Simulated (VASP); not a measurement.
Set up this calculation in VASP 6.6.1, as the native input.

```yaml
Task: Born charges and dielectric tensor
Functional: PBE
Potentials_or_basis: VASP PAW PBE potentials, release 64 (Sn_d, S)
Cutoff: 520 eV
k_mesh: 8 × 8 × 5
Occupations: fermi-dirac, width 0.05 eV
Spin: no spin polarisation
Further_INCAR_settings: ALGO = Normal; EDIFF = 1e-08; IBRION = 8
```

The structure of SnS2 (Berndtite-2T) lies in POSCAR:

```
SnS2
1.0
    3.6390000000      0.0000000000      0.0000000000
   -1.8195000000      3.1514664444      0.0000000000
    0.0000000000      0.0000000000      5.8680000000
Sn S
1 2
Direct
    0.0000000000      0.0000000000      0.0000000000
    0.6666666667      0.3333333333      0.7500000000
    0.3333333333      0.6666666667      0.2500000000
```

The input as run:

INCAR

```
SYSTEM = SnS2
PREC     = Accurate       ! precision mode
ENCUT    = 520            ! plane-wave cutoff, eV
EDIFF    = 1E-8           ! SCF threshold, eV
ISMEAR   = -1             ! smearing method
SIGMA    = 0.05           ! smearing width, eV
LREAL    = .FALSE.        ! projectors in reciprocal space
LASPH    = .TRUE.         ! aspherical terms in the spheres
NELM     = 60             ! most SCF steps
ALGO     = Normal         ! electronic algorithm
ISIF     = 2              ! what is computed and relaxed
LWAVE    = .FALSE.        ! write WAVECAR
LCHARG   = .FALSE.        ! write CHGCAR
GGA      = PE             ! functional
LEPSILON = .TRUE.         ! dielectric tensor by DFPT
IBRION   = 8              ! ionic algorithm
```

KPOINTS

```
Automatic mesh
0
G
  8 8 5
  0 0 0
```

Potentials or basis: VASP PAW PBE potentials, release 64 (Sn_d, S).

The run is started by

```sh
$ cat potpaw_PBE.64/Sn_d/POTCAR potpaw_PBE.64/S/POTCAR > POTCAR
$ mpirun -np 1 vasp_std > vasp.out
```

Results of the run:

```yaml
Band_gap_on_the_k_mesh: 1.48 eV, indirect (least direct gap 1.95 eV)
Electronic_dielectric_tensor_diagonal: 8.46, 8.46, 6.12
Born_charges_mean_of_the_diagonal: Sn +3.90; S -1.95 e
Highest_phonon_frequency_at_Γ_LO-TO_splitting_left_out: 344 cm⁻¹
```

Caveat: spin-orbit coupling is left out, which moves the levels of the heavy elements; an odd mesh through Γ misses points on the zone boundary, where band edges often lie.

Wall time 12 min on 1 thread of Intel(R) Xeon(R) Platinum 8488C (Sapphire Rapids), with other jobs on the host, peak memory 0.53 GiB.
